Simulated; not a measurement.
Crystal: CrBr2.

```xyz
3
Lattice="3.7447 -1.8311 0.0000 3.7447 1.8311 0.0000 -0.7268 0.0000 6.4659" Properties=species:S:1:pos:R:3 pbc="T T T"
Br    2.0956    0.0000    4.9579
Br    4.6669    0.0000    1.5080
Cr    0.0000    0.0000    0.0000
```

The cell is a database's computed one.

Base run:

```yaml
Program: an electronic-structure code
Functional: PBEsol
Potentials_or_basis: built-in PAW
Cutoff: "420 eV (not typed: the program's choice for these potentials)"
k_mesh: 7 × 7 × 4
Occupations: fermi-dirac, width 0.05 eV
Spin: collinear spin, ferromagnetic start
Starting_moments: "[0.0, 0.0, 4.5] μB"
Fixed_moment: 4.5 μB
```

Its results: pressure -1.0 GPa; site moments Br +0.09; Cr +3.63 μB; largest force 0.101 eV/Å.

Question: After a change of settings the same cell gave: pressure -4.8 GPa; site moments Br -0.02; Cr +1.99 μB; largest force 0.674 eV/Å. Which change was it?
A. fixed moment from 4.5 μB to 3.8 μB; moments at the start from [0.0, 0.0, 4.5] to [0.0, 0.0, 3.8]
B. fixed moment from 4.5 μB to 2.2 μB; moments at the start from [0.0, 0.0, 4.5] to [0.0, 0.0, 2.2]
C. fixed moment from 4.5 μB to 6 μB; moments at the start from [0.0, 0.0, 4.5] to [0.0, 0.0, 6.0]

Answer: B.

Caveats: this functional lacks dispersion, which binds the layers, so the pressure and a relaxed spacing across them are unreliable; the total moment is fixed, so each spin has its own Fermi level; the PAW data sets come from PBE, with cores solved anew for the run's functional, which leaves a small shift of forces and pressure; the thresholds are loose for stress.

Time and hardware: 7 timed runs behind this (PBEsol single point; inputs of 3 atoms) needed 7.6 to 19 s of wall time each (median 10 s), on 2 threads of Arm Neoverse V2. Launch command: `dft run input.yaml --threads 2 --pin off --max-ram 5632MiB --backend cpu --events-out ev --progress --plain --runs-dir out`. The hosts were shared, and the program was a development build.
